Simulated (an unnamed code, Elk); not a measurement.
**Density of states of CdS**

```xyz
2
Lattice="0.0000 2.9100 2.9100 2.9100 0.0000 2.9100 2.9100 2.9100 0.0000" Properties=species:S:1:pos:R:3 pbc="T T T"
Cd    0.0000    0.0000    0.0000
S     4.3650    4.3650    4.3650
```

The conventional cell has a = 5.820 Å, b = 5.820 Å, c = 5.820 Å, α = 90.00°, β = 90.00°, γ = 90.00°. Cd (atom 1) has 4 S at 2.52 Å as nearest neighbours. S (atom 2) is surrounded by 4 Cd at 2.52 Å.

The cell is COD entry 1011260, as deposited and not checked against the literature; nothing was relaxed. It is an old determination, and later ones may differ.

Method: DFT, PBE, all-electron APW+lo, Dirac cores, scalar-relativistic bands in Elk 11.2.3 with local patches.

Numerical set-up: a Γ-centred 8×8×8 k mesh, Fermi–Dirac smearing of 0.0272 eV, R·Kmax = 8 on the mean sphere radius, lmax = 10, no spin polarisation; Elk's stock basis has no local orbital for empty d or f shells, so empty levels can lie too high; the unnamed code's LAPW agrees with Elk's plain run of this crystal within 0.15 eV in the gap (where the two part, Elk's levels and gaps are left out).

States per eV and cell, averaged over 0.4 eV, from -4.4 to 3.9 eV, with energies (bin centres) from the valence-band top; empty bins are left out. The partial columns, the largest 4 alone, are parts inside the muffin-tin spheres by angular momentum, or the part between the spheres (interstitial), summed over atoms of an element.

```
E (eV)  total  interstitial   S p  Cd s  Cd d
  -4.3   0.37          0.18  0.11  0.06  0.01
  -4.0   1.93          0.89  0.57  0.33  0.08
  -3.6   1.35          0.60  0.39  0.22  0.08
  -3.2   0.55          0.24  0.16  0.08  0.05
  -2.8   0.38          0.16  0.11  0.04  0.04
  -2.4   1.11          0.51  0.41  0.04  0.07
  -2.0   1.94          0.88  0.76  0.04  0.12
  -1.6   2.28          0.98  0.97  0.03  0.15
  -1.3   2.37          0.96  1.07  0.02  0.17
  -0.9   2.01          0.76  0.96  0.01  0.17
  -0.5   1.02          0.36  0.51  0.00  0.10
  -0.1   0.25          0.08  0.13  0.00  0.03
   1.4   0.00          0.00  0.00  0.00  0.00
   1.8   0.03          0.01  0.00  0.00  0.00
   2.2   0.07          0.03  0.01  0.01  0.00
   2.6   0.13          0.06  0.02  0.02  0.00
   3.0   0.29          0.14  0.05  0.06  0.00
   3.4   0.62          0.30  0.09  0.12  0.00
   3.8   1.03          0.54  0.14  0.18  0.01
```

Question: Which of the resolved shells contributes most in the top eV of the valence band?

Answer: S p, with 49 % of all states there; Cd d follows with 9 %.

Question: Where is the centre of the filled Cd d states between -14 eV and the top of the filled states?

Answer: -7.16 eV from the valence-band top.

Wall time of the runs with 2 atoms in the input: unnamed code, 21 s on one thread of Arm Neoverse V2. Some hosts were shared with other jobs. The unnamed code was a development build.
